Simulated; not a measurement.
# ZrC across functionals

```yaml
crystal:
  lattice:
    - [0.00000, 2.35021, 2.35021]
    - [2.35021, 0.00000, 2.35021]
    - [2.35021, 2.35021, 0.00000]
  atoms:
    - { symbol: Zr, position: [0.50000, 0.50000, 0.50000] }
    - { symbol: C, position: [0.00000, 0.00000, 0.00000] }
```

Atom numbers follow the list: Zr1, C2.

The conventional cell has a = 4.700 Å, b = 4.700 Å, c = 4.700 Å, α = 90.00°, β = 90.00°, γ = 90.00°. Zr (atom 1) has 6 C at 2.35 Å as nearest neighbours. C (atom 2) is surrounded by 6 Zr at 2.35 Å.

The cell is a measured one (Crystallography Open Database entry 1562921); the temperature and pressure of the measurement aren't taken into account, and nothing was relaxed.

One fixed cell is solved with several functionals by all-electron LAPW, scalar-relativistically. A positive pressure means that the functional wants a larger cell.

Sampling and basis: a Γ-centred 15×15×15 k mesh, Fermi–Dirac smearing of 0.05 eV, basis error target 0.25 meV/atom, no spin polarisation.

```json
{"setting": "PBE", "P (GPa)": "1.23", "lowest level at Γ above −25 eV, from the valence-band top or, without a gap, the Fermi level (eV)": "-11.30"}
{"setting": "LDA", "P (GPa)": "-8.60", "lowest level at Γ above −25 eV, from the valence-band top or, without a gap, the Fermi level (eV)": "?"}
{"setting": "PBEsol", "P (GPa)": "-4.53", "lowest level at Γ above −25 eV, from the valence-band top or, without a gap, the Fermi level (eV)": "-11.27"}
{"setting": "r²SCAN", "P (GPa)": "?", "lowest level at Γ above −25 eV, from the valence-band top or, without a gap, the Fermi level (eV)": "-12.04"}
```

(1) What belongs in the row "LDA", column "lowest level at Γ above −25 eV, from the valence-band top or, without a gap, the Fermi level (eV)"?

(2) Give the missing entry: row "r²SCAN", column "P (GPa)".

Answers

(1) -11.16.

(2) 1.67.

Cost: 4 timed runs behind this (inputs of 2 atoms) took 13 to 26 s of wall time each, on one thread of Intel Xeon Platinum 8488C (Sapphire Rapids), where recorded. Some hosts were shared with other jobs. The program was a development build.
